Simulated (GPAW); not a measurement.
Crystal: Co3N.

```
Co N
1.0
     4.54167    0.00000    0.00000
    -2.27084    3.93320    0.00000
     0.00000    0.00000    4.27554
Co N
6 2
Cartesian
  1.4699 0.0000 0.0000
  1.5359 2.6602 0.0000
  3.0717 0.0000 2.1378
  -0.7350 1.2730 0.0000
  0.7350 1.2730 2.1378
  -1.5359 2.6602 2.1378
  0.0000 2.6221 1.0689
  2.2708 1.3111 3.2067
```

The cell comes from a database or a generator and needn't be the stable form of this composition.

Base run:

| Quantity | Value |
| --- | --- |
| Program | GPAW 26.7.0 |
| Functional | PBEsol |
| Potentials or basis | PAW data sets generated in the run's folder for this functional |
| Cutoff | 800 eV |
| Basis | pw |
| k mesh | 7 × 7 × 6 |
| Occupations | fermi-dirac, width 0.05 eV |
| Spin | collinear spin, ferromagnetic start |
| Starting moments | [2.0, 2.0, 2.0, 2.0, 2.0, 2.0, 0.0, 0.0] μB |

Its results: pressure -6.5 GPa; net moment 5.47 μB per cell; site moments Co +0.94; N -0.01 μB; largest force 0.143 eV/Å.

Question: The run is repeated on the same cell with these changes: k mesh from 7 × 7 × 6 to 5 × 5 × 4. What comes out?

Answer: Pressure -6.8 GPa; net moment 5.31 μB per cell; site moments Co +0.92; N -0.02 μB; largest force 0.138 eV/Å.

Caveats: some runs use coarse meshes.

Not every run made on this cell is shown here.

Wall times with 8 atoms in the input: PBEsol single point, 19 min on one thread of Arm Neoverse N1; PBEsol band structure, 41 min on one thread of Intel Xeon at 2.5 GHz (Skylake/Cascade Lake). The times give a sense of scale, and aren't a controlled comparison. The hosts were shared with other jobs.
